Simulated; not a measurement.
The system is HfS2.

```
CELL_PARAMETERS angstrom
3.63966 0.00000 0.00000
-1.81983 3.15204 0.00000
0.00000 0.00000 6.05556
ATOMIC_POSITIONS crystal
Hf 0.00000 0.00000 0.00000
S 0.33333 0.66667 0.23605
S 0.66667 0.33333 0.76395
```

The cell is a database's computed one.

Base run:

* Program: an electronic-structure code
* Functional: PBE
* Potentials or basis: built-in PAW
* Cutoff: 420 eV (not typed: the program's choice for these potentials)
* k mesh: 8 × 8 × 5
* Occupations: fermi-dirac, width 0.05 eV
* Spin: no spin polarisation

Its results: band gap on the k mesh 1.20 eV, indirect (least direct gap 1.92 eV); pressure 1.9 GPa; largest force 0.216 eV/Å.

Problem. The run is repeated on the same cell with these changes: functional from PBE to LDA. What comes out?

Solution. Band gap on the k mesh 1.04 eV, indirect (least direct gap 1.76 eV); pressure -3.9 GPa; largest force 0.212 eV/Å.

LDA binds more tightly than PBE, so the same cell stands under less pressure.

Caveats: spin-orbit coupling is left out, which moves the levels of the heavy elements; this functional lacks dispersion, which binds the layers, so the pressure and a relaxed spacing across them are unreliable (some runs); the PAW data sets come from PBE, with cores solved anew for the run's functional, which leaves a small shift of forces and pressure (some runs).

Wall-clock times with 3 atoms in the input: LDA band structure, 8.9 s; PBE band structure, 9.4 s. They ran on one thread of Intel Xeon at 2.3 GHz. Launch command: `dft run input.yaml --threads 1 --pin off --max-ram 3584MiB --backend cpu --events-out ev --progress --plain --runs-dir out`. Each time covers all that its run computed. The hosts were shared, and the program was a development build.
